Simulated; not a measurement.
## HfH₂: what symmetry allows forces and stress to be

```xyz
3
Lattice="-1.7427 1.7427 2.2116 1.7550 -1.7550 2.2312 1.7775 1.7898 -2.2214" Properties=species:S:1:pos:R:3 pbc="T T T"
Hf   -0.2196   -0.2196    0.0000
H     0.0155    1.7583    1.1058
H     1.9938    0.2388    1.1156
```

Method: DFT PBE, scalar-relativistic, plane waves, PAW.

Settings: cutoff 420 eV, Γ-centred mesh 14×14×14 on the computed 3-atom cell, Gaussian smearing of 0.10 eV; no spin polarisation.

This distorted cell has space group C2, with 2 operations.

Q: Without a calculation: in which directions can each atom feel a force?

A: A force must be left unchanged by every operation that keeps its atom in place, so it lies in the space that those operations leave fixed. Atoms that the group maps onto each other feel forces of one size.
| atom | site symmetry | operations at the site | equivalent to atom | allowed force (Cartesian) |
| --- | --- | --- | --- | --- |
| Hf1 | 2 | 2 | 1 | along (0.71, 0.71, 0.00) |
| H2 | 2 | 2 | 2 | along (0.71, 0.71, 0.00) |
| H3 | 2 | 2 | 3 | along (0.71, 0.71, 0.00) |

That leaves 3 independent force components of 9, tied by 1 condition that the forces sum to zero, so 2 remain. A relaxation in this cell that keeps the symmetry moves the atoms in these directions alone.

Q: And the stress tensor?

A: It must be invariant under the point group, which leaves 4 independent components: xx = yy. Further linear relations between components hold in this frame.

Q: Do the computed values obey this?

A: Yes. Forces (eV/Å):
```
Hf1  2.080  2.080  0.000
H2  -0.664 -0.664  0.000
H3  -1.415 -1.415  0.000
```

Stress (GPa, compression positive, xx yy zz yz xz xy): 4.71 4.71 6.62 5.36 -5.36 -3.91. The program imposes the same operations on density, forces and stress, so this confirms the analysis and is no independent test of the calculation.

Spin–orbit coupling is left out, which can shift energies with elements as heavy as these.

Time and hardware: the PBE single point behind this (3 atoms in its input) needed 80 s of wall time on one thread (processor not recorded). Launch command: `dft run input.yaml --threads 1 --pin off --max-ram 1331MiB --backend cpu --events-out ev --progress --plain --runs-dir out`. The program was a development build.
